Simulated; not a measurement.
Sn:

```xyz
2
Lattice="-2.9401 2.9401 1.5993 2.9401 -2.9401 1.5993 2.9401 2.9401 -1.5993" Properties=species:S:1:pos:R:3 pbc="T T T"
Sn    0.0000    0.0000    0.0000
Sn    0.0000    2.9401    0.7997
```

Base run:

```yaml
Program: an electronic-structure code
Functional: r2SCAN
Potentials_or_basis: all-electron LAPW, scalar-relativistic
Cutoff: 208 eV
Density_cutoff: 830 eV
Basis_error_allowed: 0.001 eV/atom
k_mesh: 9 × 9 × 9
Occupations: fermi-dirac, width 0.05 eV
Spin: no spin polarisation
```

Its results: pressure -0.1 GPa.

Task: The run is repeated on the same cell with these changes: functional from r2SCAN to LDA. What comes out?

Result: Pressure -2.8 GPa.

Not every run made on this cell is shown here.

Run times: of two timed runs behind this, the shorter took 14 s of wall time and the longer 24 s, on one thread of AMD EPYC 7R13 (Zen 3) or Intel Xeon Platinum 8488C (Sapphire Rapids). Shared hosts; development build.
